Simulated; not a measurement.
Be$_{2}$B from LDA upwards

The starting cell is an entry of the Crystallography Open Database (1963):

```
CELL_PARAMETERS angstrom
0.00000 2.33500 2.33500
2.33500 0.00000 2.33500
2.33500 2.33500 0.00000
ATOMIC_POSITIONS crystal
Be 0.25000 0.25000 0.25000
Be 0.75000 0.75000 0.75000
B 0.00000 0.00000 0.00000
```

Atoms and cell were relaxed at zero pressure with plane-wave PAW DFT (one set of PAW datasets, made under PBE, for all functionals; 420 eV; 12×12×12 Γ-centred mesh, fermi-dirac occupations of width 0.100 eV; no spin polarisation, no spin-orbit coupling, no dispersion correction), keeping the symmetry (Fm-3m, No. 225).

Problem. Which functional gives the smallest cell, and how wide is the spread?

Solution. The relaxed conventional cells:

```
functional  a (Å)  volume (Å³/atom)  formation energy (eV/atom)
       LDA  4.507              7.63                       0.046
    PBEsol  4.553              7.87                       0.052
       PBE  4.570              7.95                       0.042
 the entry  4.670              8.49                           –
```

LDA gives the smallest volume and PBE the largest, 4.2 % more, the usual order, since LDA overbinds and PBE's gradient terms loosen the lattice. Against the entry's volume: LDA -10.1 %, PBEsol -7.3 %, PBE -6.3 %. No verdict is drawn from this: the entry is old or was flagged in a check, so the entry may be off as well as the functionals. The formation energies span 0.01 eV an atom, lowest under PBE.

Caveats: each relaxation keeps the start's symmetry, so a distorted cell may lie lower; computed cells are at 0 K with fixed nuclei, while the entry holds thermal expansion, often some tenths of a per cent in volume and more in soft crystals; the relaxed cell lies far from the entry, by an error of the functional or of the entry; all formation energies are positive, so the entry may not be the true structure of this compound; formation energies are at zero smearing against the elements' usual phases under the same functional, gases as free molecules, uncorrected.

Time and hardware: 4 timed runs behind this (inputs of 3 atoms) took 3.4 to 13 s of wall time each, on 2 threads of Arm Neoverse V1. Launch command: `dft run input.yaml --threads 2 --pin off --max-ram 5632MiB --backend cpu --events-out ev --progress --plain --runs-dir out`. The hosts were shared, and the program was a development build.
